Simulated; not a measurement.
BaHg: enthalpy under pressure, worked through

Method: DFT PBE, scalar-relativistic, plane waves, PAW. (420 eV cutoff, 10×10×10 k-mesh, Gaussian smearing of 0.10 eV, no spin polarisation)

Reference structure (relaxed):

```yaml
crystal:
  lattice:
    - [4.20470, 0.00000, 0.00000]
    - [0.00000, 4.20470, 0.00000]
    - [0.00000, 0.00000, 4.20470]
  atoms:
    - { symbol: Ba, position: [0.00000, 0.00000, 0.00000] }
    - { symbol: Hg, position: [0.50000, 0.50000, 0.50000] }
```

Cell and atoms were relaxed at each target pressure within the start's symmetry (Pm-3m), at zero temperature; other phases can be more stable under pressure. H = E + PV with P the target; E is the free energy at the smearing used, whose derivative the pressure is, per atom and counted from zero pressure. The mesh named is that at zero pressure; some other pressures ran on another.

Spin–orbit coupling is left out, which can shift energies with elements as heavy as these.

```
P (GPa) V (Å³/atom) E − E0 (meV) H − H0 (meV)
      0       37.168           0.0           0.0
      3       33.453          32.3         658.7
      8       30.065         144.4        1645.6
     15       27.202         345.6        2892.3
     30       23.682         822.9        5257.3
     60       20.116        1787.5        9320.9
```

Thermodynamics gives dH/dP = V along a relaxed path. Integrate V over P by the trapezoid rule and compare with the computed enthalpies.

With 1 eV/Å³ = 160.22 GPa, each step adds the mean volume times ΔP / 160.22:
```
P (GPa)  ∫V dP (meV) H − H0 (meV) difference (meV)
      3        661.2         658.7               2.4
      8       1652.3        1645.6               6.7
     15       2903.3        2892.3              11.0
     30       5285.3        5257.3              28.0
     60       9385.8        9320.9              65.0
```

V(P) curves upward, so the trapezoid rule runs high; integrating a smooth curve through the same points puts that excess at about 70.8 meV at 60 GPa, against the 65.0 meV found. What is left comes from the shape of V(P) between points this far apart, and from the mesh, the smearing and the stress tolerance.

At 60 GPa, how much of the enthalpy change is stored energy and how much is the PV term?

E rises by 1788 meV/atom and PV is 60 × 20.116 / 160.22 = 7533 meV/atom, so PV makes 81 % of ΔH. So between rival structures at high pressure a small difference in volume can outweigh the difference in energy: 1 % of this volume is worth 75.3 meV/atom at this pressure.

What bulk modulus do the lowest pressures give?

From the pressures that the runs reached, -3.00 GPa (46.118 Å³) and 3.07 GPa (33.453 Å³), B = −ΔP/Δln V = 6.07 / 0.3211 = 19 GPa, a mean over that range.

Time and hardware: 7 of the runs behind this (inputs of 2 atoms) took 20 to 38 s of wall time each (median 23 s), on one thread (processor not recorded). Of these: PBE cell relaxation, 22 s. The program was a development build.
